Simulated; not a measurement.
The system is CoH.

```
CELL_PARAMETERS angstrom
0.00000 1.84296 1.84296
1.84296 0.00000 1.84296
1.84296 1.84296 0.00000
ATOMIC_POSITIONS crystal
Co 0.00000 0.00000 0.00000
H 0.50000 0.50000 0.50000
```

The cell comes from a database or a generator and needn't be the stable form of this composition.

Alike in all runs: program unnamed; functional PBE; potentials or basis built-in PAW; cutoff 420 eV (not typed: the program's choice for these potentials); k mesh 10 × 10 × 10; occupations fermi-dirac, width 0.05 eV.

Question: Only the start or the spin constraint differs. Which run ends lowest in energy?
A. collinear spin, program default start; fixed moment 0
B. collinear spin, ferromagnetic start of up to 1 μB; fixed moment 1
C. collinear spin, ferromagnetic start of up to 2.5 μB; fixed moment 2.5
D. collinear spin, ferromagnetic start of up to 0.5 μB; fixed moment 0.5
E. collinear spin, ferromagnetic start of up to 2 μB; fixed moment 2
F. collinear spin, ferromagnetic start of up to 1.5 μB; fixed moment 1.5

Answer: B.

| start | free energy over the lowest (meV/atom) | net moment (μB) | site or absolute moments (μB) | gap |
| --- | --- | --- | --- | --- |
| collinear spin, ferromagnetic start of up to 1.5 μB; fixed moment 1.5 | 19.5 | 1.50 | Co +1.45; H -0.01 | - |
| collinear spin, ferromagnetic start of up to 2.5 μB; fixed moment 2.5 | 715.1 | 2.50 | Co +2.15; H +0.08 | - |
| collinear spin, ferromagnetic start of up to 2 μB; fixed moment 2 | 203.7 | 2.00 | Co +1.83; H +0.03 | - |
| collinear spin, ferromagnetic start of up to 0.5 μB; fixed moment 0.5 | 45.6 | 0.50 | Co +0.51; H -0.01 | - |
| collinear spin, program default start; fixed moment 0 | 68.8 | 0.00 | - | - |
| collinear spin, ferromagnetic start of up to 3 μB; fixed moment 3 | 1332.5 | 3.00 | Co +2.43; H +0.14 | - |
| collinear spin, ferromagnetic start of up to 4 μB; fixed moment 4 | 3084.2 | 4.00 | Co +2.92; H +0.30 | - |
| collinear spin, ferromagnetic start of up to 1 μB; fixed moment 1 | 0.0 | 1.00 | Co +1.00; H -0.02 | - |

All polarised runs hold their moment fixed, so the table maps the energy against it. A still lower state may exist.

Caveats: the total moment is fixed, so each spin has its own Fermi level.

Cost: 8 timed runs behind this (PBE single point; inputs of 2 atoms) needed 0.44 to 0.9 s of wall time each (median 0.73 s), on 2 threads of Arm Neoverse V2. Launch command: `dft run input.yaml --threads 2 --pin off --max-ram 5632MiB --backend cpu --events-out ev --progress --plain --runs-dir out`. The hosts were shared, and the program was a development build.
